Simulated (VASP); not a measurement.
Set up this calculation in VASP 6.6.1, as the native input.

```yaml
Task: band structure
Functional: optB86b-vdW
Potentials_or_basis: VASP PAW PBE potentials, release 64 (Zn, Ti_sv)
Cutoff: 520 eV
k_mesh: 7 × 7 × 7
Occupations: gaussian, width 0.05 eV
Spin: no spin polarisation
Further_INCAR_settings: ALGO = Normal; EDIFF = 1e-07
```

The structure of TiZn3 lies in POSCAR:

```
TiZn3
1.0
    3.7744550262      0.0000000000      0.0000000000
    0.0000000000      3.7744550262      0.0000000000
    0.0000000000      0.0000000000      3.7744550262
Zn Ti
3 1
Cartesian
    1.8872275131      0.0000000000      1.8872275131
    1.8872275131      1.8872275131      0.0000000000
    0.0000000000      1.8872275131      1.8872275131
    0.0000000000      0.0000000000      0.0000000000
```

The cell comes from a database or a generator and needn't be the stable form of this composition.

The cell isn't the ideal one: volume scaled by 0.92.

The input as run:

INCAR

```
PREC = Accurate
ENCUT = 520
EDIFF = 1E-7
ISMEAR = 0
SIGMA = 0.05
LREAL = False
LASPH = True
NELM = 100
ALGO = Normal
ISIF = 2
LWAVE = False
LCHARG = False
LMAXMIX = 4
GGA = MK
LUSE_VDW = True
AGGAC = 0.0
PARAM1 = 0.1234
PARAM2 = 1.0
```

KPOINTS

```
Automatic mesh
0
Gamma
  7 7 7
```

KPOINTS_OPT

```
path GXMGRX,MR
10
line-mode
reciprocal
 0.0000000000  0.0000000000  0.0000000000  G
 0.0000000000  0.5000000000  0.0000000000  X

 0.0000000000  0.5000000000  0.0000000000  X
 0.5000000000  0.5000000000  0.0000000000  M

 0.5000000000  0.5000000000  0.0000000000  M
 0.0000000000  0.0000000000  0.0000000000  G

 0.0000000000  0.0000000000  0.0000000000  G
 0.5000000000  0.5000000000  0.5000000000  R

 0.5000000000  0.5000000000  0.5000000000  R
 0.0000000000  0.5000000000  0.0000000000  X

 0.5000000000  0.5000000000  0.0000000000  M
 0.5000000000  0.5000000000  0.5000000000  R
```

Potentials or basis: VASP PAW PBE potentials, release 64 (Zn, Ti_sv).

The run is started by

```sh
$ cat potpaw_PBE.64/Zn/POTCAR potpaw_PBE.64/Ti_sv/POTCAR > POTCAR
$ mpirun -np 1 vasp_std > vasp.out
```

Results of the run:

```yaml
Pressure: 11.8 GPa
Band_gap_along_the_path: none (metal or under the smearing width)
```

Caveat: the PAW data sets were made with another functional, which shifts forces and pressure a little.

It took 47 s on 1 thread of Intel(R) Xeon(R) 6975P-C (Granite Rapids) (shared host), peak memory 0.35 GiB.
